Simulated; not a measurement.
A crystal relaxed with r2SCAN+rVV10 in a plane-wave code has space group P4/nmm:1 (No. 129) and a = 4.152 Å, c = 9.128 Å.

```
atom  site       x       y       z
  La    2c  0.0000  0.5000  0.1298
  Xx    2c  0.0000  0.5000  0.6659
   O    2a  0.0000  0.0000  0.0000
```

r2SCAN gives a direct gap of 3.75 eV at Γ. With HSE06 the gap is 4.59 eV and direct, at Γ. Meshes: r2SCAN 6×6×4, HSE06 4×4×2. r2SCAN's ε∞ is 4.7 along x and y, 4.2 along z.

Q: Which element is Xx?
A. H
B. F
C. I
D. Cl

A: C. Xx is I: a 6-atom cell of LaOI started from a crystallographic database. Around La lie 4 O at 2.39 Å and 4 I at 3.48 Å; around I lie 4 La at 3.48 Å; around O lie 4 La at 2.39 Å.

Spin-unpolarised throughout; all numbers are computed.

No spin-orbit coupling is included; it can move band edges with weight on the heavy atoms by tenths of an eV.

The meshes of the hybrids are coarse, so their gaps aren't converged to the digits shown.

Timing: 8 timed runs behind this (inputs of 6 atoms) took 8 s to 4.9 min of wall time each (median 77 s), on 2 threads of AMD EPYC 7R13 (Zen 3), plus one NVIDIA H100 GPU for 2 of the runs. The hosts were shared, so the times are rough. The program was a development build.
